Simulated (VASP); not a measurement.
The system is SrSnP.

```
CELL_PARAMETERS angstrom
4.38119 0.00000 0.00000
0.00000 4.38119 0.00000
0.00000 0.00000 8.98224
ATOMIC_POSITIONS crystal
Sr 0.00000 0.50000 0.66746
Sr 0.50000 0.00000 0.33254
Sn 0.50000 0.00000 0.94737
Sn 0.00000 0.50000 0.05263
P 0.00000 0.50000 0.32606
P 0.50000 0.00000 0.67394
```

The cell is a database's computed one.

- Program: VASP 6.6.1
- Task: relaxation of cell and atoms
- Functional: PBEsol
- Potentials or basis: VASP PAW PBE potentials, release 64 (Sr_sv, Sn_d, P)
- Cutoff: 600 eV
- k mesh: 6 × 6 × 4
- Occupations: gaussian, width 0.02 eV
- Spin: no spin polarisation

At the start: pressure -1.4 GPa; volume 28.74 Å³/atom.

Task: Where does the relaxation end?

Result: Over 13 steps the energy falls by 5.6 meV/atom and the volume is 27.70 Å³/atom (-3.6 %); space group P4/nmm (No. 129, to 0.05 Å).

Step by step:
| step | energy change (eV) | largest force (eV/Å) | pressure (GPa) | volume (Å³) |
| --- | --- | --- | --- | --- |
| 1 | 0.0000 | 0.1445 | -1.44 | 172.41 |
| 2 | -0.0311 | 0.1618 | 0.18 | 166.06 |
| 3 | -0.0311 | 0.1612 | 0.11 | 166.30 |
| 4 | -0.0325 | 0.0482 | -0.06 | 166.33 |
| 5 | -0.0327 | 0.0317 | -0.02 | 166.33 |
| 6 | -0.0332 | 0.0200 | -0.01 | 166.27 |
| 7 | -0.0333 | 0.0241 | 0.00 | 166.22 |
| 8 | -0.0333 | 0.0159 | 0.00 | 166.20 |
| 9 | -0.0334 | 0.0130 | 0.03 | 166.13 |
| 10 | -0.0335 | 0.0079 | -0.02 | 166.23 |
| 11 | -0.0335 | 0.0084 | -0.01 | 166.21 |
| 12 | -0.0335 | 0.0069 | 0.00 | 166.20 |
| 13 | -0.0335 | 0.0017 | 0.00 | 166.19 |

Final structure:
```cif
data_structure
_symmetry_space_group_name_H-M 'P 1'
_symmetry_Int_Tables_number 1
_cell_length_a 4.3238
_cell_length_b 4.3238
_cell_length_c 8.8896
_cell_angle_alpha 90.000
_cell_angle_beta 90.000
_cell_angle_gamma 90.000
_cell_volume 166.19
loop_
_atom_site_label
_atom_site_type_symbol
_atom_site_fract_x
_atom_site_fract_y
_atom_site_fract_z
_atom_site_occupancy
Sr1 Sr 0.00000 0.50000 0.66790 1
Sr2 Sr 0.50000 0.00000 0.33210 1
Sn1 Sn 0.50000 0.00000 0.94791 1
Sn2 Sn 0.00000 0.50000 0.05209 1
P1 P 0.00000 0.50000 0.32866 1
P2 P 0.50000 0.00000 0.67134 1
```

Caveat: the PAW data sets were made with another functional, which shifts forces and pressure a little.

Run time: the PBEsol cell relaxation behind this (6 atoms in its input) needed 15 min (wall time) on one MPI rank of Intel Xeon 6975P-C (Granite Rapids). Command: `mpirun -np 1 vasp_std > vasp.out`. The host was shared with other jobs, which can slow a run.
